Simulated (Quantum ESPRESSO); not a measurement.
# Nd2O3 (P-3m1) in Quantum ESPRESSO: equation of state

How stiff is Nd2O3 in PBEsol, and what volume does it want? The cell is scaled to several volumes.

All numbers are computed with Quantum ESPRESSO 7.5; they aren't measurements. Logs are shortened: lines on timing, memory, paths and dates and some standing lists are left out, and cuts for length are marked.

## (1) Starting point

The structure is trigonal, space group P-3m1 (No. 164). The conventional cell has a = 3.847 Å, b = 3.847 Å, c = 6.020 Å, α = 90.00°, β = 90.00°, γ = 120.00°. Nd (site symmetry 3m) is surrounded by 4 O at 2.31 to 2.39 Å. O (site symmetry -3m) is surrounded by 6 Nd at 2.68 Å. O (site symmetry 3m) has 4 Nd at 2.31 to 2.39 Å as nearest neighbours.

The cell is a database's computed one.

## (2) Single point, PBEsol, collinear spin, ferromagnetic start, 14.51 Å³/atom

pw.in reads:

```
&CONTROL
  calculation = 'scf'
  prefix = 'pwscf'
  outdir = './tmp'
  pseudo_dir = './pseudo'
  tstress = .true.
  disk_io = 'nowf'
/
&SYSTEM
  ibrav = 0
  nat = 5
  ntyp = 2
  ecutwfc = 55
  ecutrho = 440
  nbnd = 35
  input_dft = 'pbesol'
  occupations = 'smearing'
  smearing = 'fd'
  degauss = 0.00367493
  nspin = 2
  starting_magnetization(1) = 0.2143
  starting_magnetization(2) = 0
/
&ELECTRONS
  conv_thr = 1d-09
  electron_maxstep = 120
  mixing_beta = 0.3
/
ATOMIC_SPECIES
Nd   144.2420 Nd.paw.z_14.atompaw.wentzcovitch.v1.2.upf
O     15.9990 O.pbe-n-kjpaw_psl.0.1.UPF
CELL_PARAMETERS angstrom
   3.7686267724    0.0000000000    0.0000000000
  -1.8843133863    3.2637265223    0.0000000000
   0.0000000000    0.0000000000    5.8975153239
ATOMIC_POSITIONS crystal
Nd     0.3333333333    0.6666666667    0.2478600600
Nd     0.6666666667    0.3333333333    0.7521399400
O      0.0000000000    0.0000000000    0.0000000000
O      0.3333333333    0.6666666667    0.6451628400
O      0.6666666667    0.3333333333    0.3548371600
K_POINTS automatic
8 8 5 0 0 0
```

Potentials or basis: SSSP 1.3 efficiency PBE.

Started as:

```sh
$ OMP_NUM_THREADS=1 mpirun -n 2 pw.x -nk 2 -in pw.in > pw.out
```

pw.out:

```text
This program is part of the open-source Quantum ESPRESSO suite
     for quantum simulation of materials; please cite
         "P. Giannozzi et al., J. Phys.:Condens. Matter 21 395502 (2009);
         "P. Giannozzi et al., J. Phys.:Condens. Matter 29 465901 (2017);
         "P. Giannozzi et al., J. Chem. Phys. 152 154105 (2020);
     in publications or presentations arising from this work. More details at

     file Nd.paw.z_14.atompaw.wentzcovitch.v1.2.upf: wavefunction(s)  6S 0P 5D 0D 0F renormalized
     file O.pbe-n-kjpaw_psl.0.1.UPF: wavefunction(s)  2P renormalized

     IMPORTANT: XC functional enforced from input :
     Exchange-correlation= PBESOL
                           (   1   4  10   8   0   0   0)
     Any further DFT definition will be discarded
     Please, verify this is what you really want

     Message from routine setup:
     using ibrav=0 with symmetry is DISCOURAGED, use correct ibrav instead

     K-points division:     npool     =       2
     Subspace diagonalization in iterative solution of the eigenvalue problem:
     a serial algorithm will be used

     G-vector sticks info
     --------------------
     sticks:   dense  smooth     PW     G-vecs:    dense   smooth      PW
     Sum        1531     769    223                76269    26957    4235

     Using Slab Decomposition

     bravais-lattice index     =            0
     lattice parameter (alat)  =       7.1217  a.u.
     unit-cell volume          =     489.5111 (a.u.)^3
     number of atoms/cell      =            5
     number of atomic types    =            2
     number of electrons       =        46.00
     number of Kohn-Sham states=           35
     kinetic-energy cutoff     =      55.0000  Ry
     charge density cutoff     =     440.0000  Ry
     scf convergence threshold =      1.0E-09
     mixing beta               =       0.3000
     number of iterations used =            8  plain     mixing
     Exchange-correlation= PBESOL
                           (   1   4  10   8   0   0   0)

     celldm(1)=   7.121672  celldm(2)=   0.000000  celldm(3)=   0.000000
     celldm(4)=   0.000000  celldm(5)=   0.000000  celldm(6)=   0.000000

     crystal axes: (cart. coord. in units of alat)
               a(1) = (   1.000000   0.000000   0.000000 )
               a(2) = (  -0.500000   0.866025   0.000000 )
               a(3) = (   0.000000   0.000000   1.564898 )

     reciprocal axes: (cart. coord. in units 2 pi/alat)
               b(1) = (  1.000000  0.577350 -0.000000 )
               b(2) = (  0.000000  1.154701  0.000000 )
               b(3) = (  0.000000 -0.000000  0.639019 )

     PseudoPot. # 1 for Nd read from file:
     Nd.paw.z_14.atompaw.wentzcovitch.v1.2.upf
     Pseudo is Projector augmented-wave + core cor, Zval = 14.0
     Generated using ATOMPAW code
     Shape of augmentation charge: BESSEL
     Using radial grid of 1105 points,  8 beta functions with:
                l(1) =   0
                l(2) =   0
                l(3) =   1
                l(4) =   1
                l(5) =   2
                l(6) =   2
                l(7) =   3
                l(8) =   3
     Q(r) pseudized with 0 coefficients

     PseudoPot. # 2 for O  read from file:
     O.pbe-n-kjpaw_psl.0.1.UPF
     Pseudo is Projector augmented-wave + core cor, Zval =  6.0
     Generated using "atomic" code by A. Dal Corso  v.5.0.99 svn rev. 10869
     Shape of augmentation charge: BESSEL
     Using radial grid of 1095 points,  4 beta functions with:
                l(1) =   0
                l(2) =   0
                l(3) =   1
                l(4) =   1
     Q(r) pseudized with 0 coefficients

     atomic species   valence    mass     pseudopotential
     Nd               14.00   144.24200     Nd( 1.00)
     O                 6.00    15.99900     O ( 1.00)

     Starting magnetic structure
     atomic species   magnetization
     Nd              0.214
     O               0.000

     12 Sym. Ops., with inversion, found

   Cartesian axes

     site n.     atom                  positions (alat units)
         1        Nd     tau(   1) = (  -0.0000000   0.5773503   0.3878756  )
         2        Nd     tau(   2) = (   0.5000000   0.2886751   1.1770221  )
         3        O      tau(   3) = (   0.0000000   0.0000000   0.0000000  )
         4        O      tau(   4) = (  -0.0000000   0.5773503   1.0096138  )
         5        O      tau(   5) = (   0.5000000   0.2886751   0.5552839  )

     number of k points=    40  Fermi-Dirac smearing, width (Ry)=  0.0037
                       cart. coord. in units 2pi/alat
        k(    1) = (   0.0000000   0.0000000   0.0000000), wk =   0.0031250
        k(    2) = (   0.0000000   0.0000000   0.1278039), wk =   0.0062500
        k(    3) = (   0.0000000   0.0000000   0.2556078), wk =   0.0062500
        k(    4) = (   0.0000000   0.1443376   0.0000000), wk =   0.0187500
        k(    5) = (   0.0000000   0.1443376   0.1278039), wk =   0.0187500
        k(    6) = (   0.0000000   0.1443376   0.2556078), wk =   0.0187500
[... 32 lines left out ...]
        k(   39) = (  -0.1250000   0.5051815  -0.1278039), wk =   0.0375000
        k(   40) = (  -0.1250000   0.5051815  -0.2556078), wk =   0.0375000

     Dense  grid:    76269 G-vectors     FFT dimensions: (  48,  48,  75)

     Smooth grid:    26957 G-vectors     FFT dimensions: (  36,  36,  54)

     Generating pointlists ...
     new r_m :   0.2480 (alat units)  1.7659 (a.u.) for type    1
     new r_m :   0.2480 (alat units)  1.7659 (a.u.) for type    2

     Initial potential from superposition of free atoms

     starting charge      45.9876, renormalised to      46.0000
     Starting wfcs are   76 randomized atomic wfcs
     Checking if some PAW data can be deallocated...

     Self-consistent Calculation

     iteration #  1     ecut=    55.00 Ry     beta= 0.30
     Davidson diagonalization with overlap
     ethr =  1.00E-02,  avg # of iterations =  1.9

     total energy              =   -1184.73001904 Ry
     estimated scf accuracy    <       1.49475637 Ry

     total magnetization       =     6.00 Bohr mag/cell
     absolute magnetization    =     6.26 Bohr mag/cell

     iteration #  2     ecut=    55.00 Ry     beta= 0.30
     Davidson diagonalization with overlap
     ethr =  3.25E-03,  avg # of iterations =  2.0

     total energy              =   -1185.03036041 Ry
     estimated scf accuracy    <       0.33126383 Ry

     total magnetization       =     6.00 Bohr mag/cell
     absolute magnetization    =     6.86 Bohr mag/cell
[... 361 lines left out ...]
     iteration # 39     ecut=    55.00 Ry     beta= 0.30
     Davidson diagonalization with overlap
     ethr =  6.97E-11,  avg # of iterations =  4.6

     total energy              =   -1185.12494722 Ry
     estimated scf accuracy    <          8.9E-09 Ry

     total magnetization       =     6.00 Bohr mag/cell
     absolute magnetization    =     6.56 Bohr mag/cell

     iteration # 40     ecut=    55.00 Ry     beta= 0.30
     Davidson diagonalization with overlap
     ethr =  1.93E-11,  avg # of iterations =  2.5

     Magnetic moment per site  (integrated on atomic sphere of radius R)
     atom   1 (R=0.248)  charge=  9.2323  magn=  2.8533
     atom   2 (R=0.248)  charge=  9.2323  magn=  2.8533
     atom   3 (R=0.248)  charge=  5.9144  magn= -0.1053
     atom   4 (R=0.248)  charge=  6.0962  magn= -0.0819
     atom   5 (R=0.248)  charge=  6.0962  magn= -0.0819

     End of self-consistent calculation

 ------ SPIN UP ------------

          k = 0.0000 0.0000 0.0000 (  3405 PWs)   bands (ev):

   -23.7457 -23.5660  -7.2220  -4.8392  -4.6628  -4.6628  -4.6269  -4.4526
    -4.4526  -4.3460  -2.2401   8.3072   8.3072   8.4079   8.4079   8.5051
     8.9509  10.4078  10.4078  10.7224  13.1538  13.3481  13.3481  13.4612
    13.4612  13.4698  13.4721  13.4831  13.5869  13.6212  13.6212  13.8454
    13.8454  13.9307  16.0949

          k = 0.0000 0.0000 0.1278 (  3404 PWs)   bands (ev):

   -23.7292 -23.5832  -7.1365  -5.1927  -4.8260  -4.6455  -4.6455  -4.4704
    -4.4704  -3.7635  -2.3357   8.0893   8.0893   8.2217   8.6230   8.6230
     9.2556  10.4281  10.4281  10.4991  13.1212  13.3562  13.3562  13.4650
    13.4650  13.4711  13.4747  13.4818  13.5626  13.5961  13.5961  13.8403
    13.8403  13.9305  16.4307

          k = 0.0000 0.0000 0.2556 (  3416 PWs)   bands (ev):
[... 289 lines left out ...]
   -23.5823 -23.5346  -7.5471  -7.2776  -5.6739  -5.0214  -4.7785  -4.7110
    -3.4780  -2.3138  -1.8089   8.0021   8.7395   8.8122   9.1184   9.6713
    10.1177  10.1811  10.3644  10.4682  13.2011  13.2258  13.2643  13.3493
    13.3671  13.3941  13.4101  13.4509  13.4827  13.6665  13.7017  13.7288
    13.7716  13.9572  15.9191

          k =-0.1250 0.5052-0.2556 (  3366 PWs)   bands (ev):

   -23.5683 -23.5484  -7.6327  -7.3358  -5.4590  -4.9307  -4.8046  -4.6521
    -3.6211  -2.4112  -1.7179   7.6609   8.5631   8.8916   9.2128   9.5484
     9.9266  10.2115  10.4481  10.7391  13.1649  13.2325  13.2438  13.3568
    13.3722  13.3992  13.4439  13.4578  13.4954  13.6189  13.6597  13.6874
    13.8085  13.9505  16.3572

 ------ SPIN DOWN ----------

          k = 0.0000 0.0000 0.0000 (  3405 PWs)   bands (ev):

   -22.3814 -22.1740  -6.8279  -4.9431  -4.6689  -3.6291  -3.6291  -3.3953
    -3.3953  -3.2782  -1.8119   8.3277   8.3277   8.4740   8.4740   8.5675
     8.9901  10.4598  10.4598  10.7601  14.9504  15.2737  15.2737  15.4897
    15.4897  15.5432  15.5713  15.5713  15.6879  15.7051  15.7076  15.7655
    15.8868  15.8868  16.6047

          k = 0.0000 0.0000 0.1278 (  3404 PWs)   bands (ev):

   -22.3627 -22.1938  -6.7552  -4.9993  -4.8424  -3.6108  -3.6108  -3.4141
    -3.4141  -3.0327  -1.8801   8.1235   8.1235   8.2955   8.6735   8.6735
     9.2876  10.4843  10.4843  10.5310  15.0131  15.2754  15.2754  15.4569
    15.4580  15.4580  15.5819  15.5819  15.6895  15.7035  15.7085  15.7729
    15.8866  15.8866  17.0154

          k = 0.0000 0.0000 0.2556 (  3416 PWs)   bands (ev):
[... 289 lines left out ...]
   -22.1911 -22.1358  -7.2167  -6.9515  -5.2102  -4.0388  -3.7677  -3.7164
    -3.0337  -1.7377  -1.2052   8.0986   8.7883   8.8703   9.1934   9.7593
    10.1406  10.2292  10.3897  10.5117  14.8952  15.1665  15.2664  15.3879
    15.4432  15.5110  15.5139  15.5671  15.6272  15.6677  15.7219  15.7790
    15.7926  15.8604  16.6626

          k =-0.1250 0.5052-0.2556 (  3366 PWs)   bands (ev):

   -22.1753 -22.1514  -7.2960  -6.9975  -5.0272  -3.9528  -3.7908  -3.6258
    -3.1499  -1.8514  -1.1384   7.7547   8.6322   8.9489   9.2930   9.6392
     9.9193  10.2456  10.5126  10.7473  15.0266  15.1448  15.2457  15.3938
    15.4279  15.4949  15.5212  15.5497  15.6193  15.6529  15.7111  15.7500
    15.7870  15.8566  17.0255

     the Fermi energy is    13.4330 ev

!    total energy              =   -1185.12494723 Ry
     total all-electron energy =     -1511.665624 Ry
     estimated scf accuracy    <          6.9E-10 Ry
     smearing contrib. (-TS)   =      -0.01490470 Ry
     internal energy E=F+TS    =   -1185.11004253 Ry

     The total energy is F=E-TS. E is the sum of the following terms:
     one-electron contribution =     -40.98327380 Ry
     hartree contribution      =      62.19288672 Ry
     xc contribution           =     -50.40054524 Ry
     ewald contribution        =    -282.70933201 Ry
     one-center paw contrib.   =    -873.20977821 Ry

     total magnetization       =     6.00 Bohr mag/cell
     absolute magnetization    =     6.56 Bohr mag/cell

     convergence has been achieved in  40 iterations

     Computing stress (Cartesian axis) and pressure

          total   stress  (Ry/bohr**3)                   (kbar)     P=       -8.21
  -0.00005652  -0.00000000   0.00000000           -8.31       -0.00        0.00
  -0.00000000  -0.00005652   0.00000000           -0.00       -8.31        0.00
   0.00000000   0.00000000  -0.00005448            0.00        0.00       -8.01

=------------------------------------------------------------------------------=
   JOB DONE.
=------------------------------------------------------------------------------=
```

Wall time 9.4 min (2 MPI ranks of Intel Xeon Platinum 8375C at 2.90GHz (Ice Lake), shared host); peak memory 1.1 GiB.

Results:

```
Free energy                                           : -16124.4463 eV
Pressure                                              : -0.8 GPa
Band gap on the k mesh                                : none (metal or under the smearing width)
Net moment                                            : 6.00 μB per cell
Absolute moment                                       : 6.56 μB per cell
Site moments                                          : Nd +2.85; O -0.11, -0.08 μB
Valence electrons inside the program's atomic spheres : Nd 9.23; O 5.91, 6.10
```

Caveat: the potentials were made for another functional, which shifts forces and pressure; the magnetic or orbital state may not be the lowest; spin-orbit coupling is left out, which moves the levels of the heavy elements; without U or exact exchange the f levels are misplaced, which can close gaps and shift moments and volumes.

(Continued in part 2 of 2.)
